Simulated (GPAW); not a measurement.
NaHg2 in GPAW: convergence with k mesh

NaHg2:

```
Hg Na
1.0
     5.02900    0.00000    0.00000
    -2.51450    4.35524    0.00000
     0.00000    0.00000    3.23040
Hg Na
2 1
Direct
  0.66667 0.33333 0.50000
  0.33333 0.66667 0.50000
  0.00000 0.00000 0.00000
```

```yaml
Program: GPAW 26.7.0
Task: convergence study
Functional: PBE
Potentials_or_basis: GPAW PAW data sets (gpaw-data 1.2.1)
Cutoff: 800 eV
Basis: pw
k_mesh: 2 × 2 × 2
Occupations: fermi-dirac, width 0.05 eV
Spin: no spin polarisation
```

These are the settings of the first run; the series varies k mesh, with any setting tied to it.

Hardware: 1 thread of Arm Neoverse N1, on a shared host.

**Question.** The values tried are 2 × 2 × 2, 2 × 2 × 3, 3 × 3 × 4, 4 × 4 × 5, 5 × 5 × 6, 6 × 6 × 8, 7 × 7 × 9, 8 × 8 × 11, loosest first. From which on does the pressure stay within 0.1 GPa of the tightest run that finished?

**Answer.** From 7 × 7 × 9 on.

```tsv
k mesh	energy less the tightest run, at zero smearing (meV/atom)	pressure (GPa)	SCF cycles	CPU time (s)	peak memory (GiB)
2 × 2 × 2	275.54	3.01	11	20	0.2
2 × 2 × 3	255.65	2.23	10	19	0.2
3 × 3 × 4	-26.41	2.63	10	35	0.21
4 × 4 × 5	29.69	3.18	10	46	0.21
5 × 5 × 6	-17.11	2.59	10	74	0.23
6 × 6 × 8	-3.09	2.73	10	120	0.25
7 × 7 × 9	-2.34	2.81	10	140	0.27
8 × 8 × 11	0.00	2.86	10	200	0.31
```

Not settled before the last step: the energy (to 1 meV/atom). Meshes of other sizes hit other points, so gaps and Fermi surfaces needn't settle smoothly. The tightest run that finished is the yardstick and may itself not be fully converged.

The run has no spin-orbit coupling, so splittings on Hg are missing.
